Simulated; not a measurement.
Crystal: LaBi.

```
Bi La
1.0
     0.00000    3.28250    3.28250
     3.28250    0.00000    3.28250
     3.28250    3.28250    0.00000
Bi La
1 1
Direct
  0.50000 0.50000 0.50000
  0.00000 0.00000 0.00000
```

- Program: an electronic-structure code
- Task: relaxation of cell and atoms
- Functional: LDA
- Potentials or basis: all-electron LAPW, scalar-relativistic
- Basis error allowed: 0.001 eV/atom
- k mesh: 7 × 7 × 7
- Occupations: fermi-dirac, width 0.05 eV
- Spin: no spin polarisation

At the start: volume 35.37 Å³/atom.

Problem. How do energy, volume and symmetry change on relaxing?

Solution. Over 4 steps the energy falls by 4.7 meV/atom and the volume is 34.42 Å³/atom (-2.7 %); space group Fm-3m (No. 225, to 0.05 Å).

The path:
```csv
step,energy change (eV),largest force (eV/Å),volume (Å³)
1,0.0000,0.0000,70.74
2,-0.0054,0.0000,67.57
3,-0.0093,0.0000,68.84
4,-0.0093,0.0000,68.84
```

Final structure:
```
CELL_PARAMETERS angstrom
0.00000 3.25292 3.25292
3.25292 0.00000 3.25292
3.25292 3.25292 0.00000
ATOMIC_POSITIONS crystal
Bi 0.50000 0.50000 0.50000
La 0.00000 0.00000 0.00000
```

Time and hardware: the LDA cell relaxation behind this (2 atoms in its input) took 12 s (wall time) on 2 threads of Arm Neoverse V1, with a peak memory of 0.31 GiB. The host was shared, and the program was a development build.
